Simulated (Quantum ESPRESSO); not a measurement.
The system is NbW.

```
W Nb
1.0
     1.61743   -2.27363    0.00000
     1.61743    2.27363    0.00000
     0.00000    0.00000    4.59849
W Nb
1 1
Direct
  0.50000 0.50000 0.50000
  0.00000 0.00000 0.00000
```

The cell comes from a database or a generator and needn't be the stable form of this composition.

- Program: Quantum ESPRESSO 7.5
- Task: phonons
- Functional: PBE
- Potentials or basis: SPMS 1.0 PBE
- Cutoff: 952 eV
- Density cutoff: 3810 eV
- k mesh: 10 × 10 × 6
- Occupations: methfessel-paxton, width 0.136 eV
- Spin: no spin polarisation
- Mixing beta: 0.5
- Most SCF iterations: 120
- SCF threshold: 4e-10 Ry

The cell and the atoms were relaxed first, to 16.95 Å³/atom (a = 2.790 Å, b = 2.790 Å, c = 4.614 Å, α = 90.00°, β = 90.00°, γ = 109.25°), and the response was taken there.

```cif
data_structure
_symmetry_space_group_name_H-M 'P 1'
_symmetry_Int_Tables_number 1
_cell_length_a 2.7897
_cell_length_b 2.7897
_cell_length_c 4.6142
_cell_angle_alpha 90.000
_cell_angle_beta 90.000
_cell_angle_gamma 109.246
_cell_volume 33.90
loop_
_atom_site_label
_atom_site_type_symbol
_atom_site_fract_x
_atom_site_fract_y
_atom_site_fract_z
_atom_site_occupancy
W1 W 0.50000 0.50000 0.50000 1
Nb1 Nb 0.00000 0.00000 0.00000 1
```

Problem. What is the highest optical frequency at the zone centre?

Solution. 222 cm⁻¹, a mode of symmetry B1u (IR).

Optical modes at Γ, degenerate ones joined:
```csv
cm⁻¹,components,symmetry,active in
166,1,B3u,IR
181,1,B2u,IR
222,1,B1u,IR
```

Caveat: the mesh is thin for the phonons of a metal.

Cost: a run of the PBE phonon calculation behind this took 35 min (wall time) on one thread of Intel Xeon Platinum 8375C (Ice Lake). The host was shared, so the time is rough.
